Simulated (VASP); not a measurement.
The system is CsReF6.

```
Re Cs F
1.0
     3.92650    2.26697    2.71333
    -3.92650    2.26697    2.71333
     0.00000   -4.53393    2.71333
Re Cs F
1 1 6
Direct
  0.00000 0.00000 0.00000
  0.50000 0.50000 0.50000
  0.07990 0.70950 0.80740
  0.70950 0.80740 0.07990
  0.80740 0.07990 0.70950
  0.92010 0.29050 0.19260
  0.29050 0.19260 0.92010
  0.19260 0.92010 0.29050
```

- Program: VASP 6.6.1
- Task: single point
- Functional: PBE
- Potentials or basis: VASP PAW PBE potentials, release 64 (Re, Cs_sv, F)
- Cutoff: 520 eV
- k mesh: 5 × 5 × 5
- Occupations: fermi-dirac, width 0.05 eV
- Spin: no spin polarisation

On this cell: pressure 8.9 GPa; largest force 1.952 eV/Å; band gap on the k mesh none (metal or under the smearing width).

The same run follows on a disturbed copy (atoms moved at random, drawn with an rms of 0.05 Å):

```
CELL_PARAMETERS angstrom
3.92650 2.26697 2.71333
-3.92650 2.26697 2.71333
0.00000 -4.53393 2.71333
ATOMIC_POSITIONS crystal
Re 0.00579 0.99524 0.99989
Cs 0.49808 0.48868 0.49634
F 0.09122 0.71263 0.80664
F 0.71463 0.80400 0.08160
F 0.80263 0.08116 0.70210
F 0.92311 0.28460 0.19669
F 0.29133 0.20330 0.92235
F 0.18603 0.91460 0.29262
```

**Question.** What does the disturbed cell give?

**Answer.** The energy (extrapolated to zero smearing) moves by -2.6 meV/atom; pressure 7.6 GPa; largest force 2.469 eV/Å; band gap on the k mesh none (metal or under the smearing width).

Forces in eV/Å, atoms in the order of the input:
```
Re  -2.079  1.168 -0.577
Cs   0.008  0.042  0.068
F    1.809  0.536 -1.325
F   -0.323 -1.345 -1.112
F   -0.057  0.144 -0.144
F   -1.252 -0.308  0.844
F    0.384  1.092  0.814
F    1.511 -1.328  1.432
```

Stress tensor (GPa, compression positive):
```
 8.01  0.69 -0.94
 0.69  7.27  0.12
-0.94  0.12  7.49
```

Caveats: forces of over 1 eV/Å show positions far from the minimum, so gaps and moduli don't describe the material at rest (some runs).

Time and hardware: of two timed runs behind this (PBE single point; inputs of 8 atoms), the shorter took 5.2 min of wall time and the longer 12 min, on one MPI rank of Intel Xeon Platinum 8175M (Skylake/Cascade Lake). Launch command: `mpirun -np 1 vasp_std > vasp.out`. The hosts were shared with other jobs, which can slow a run.
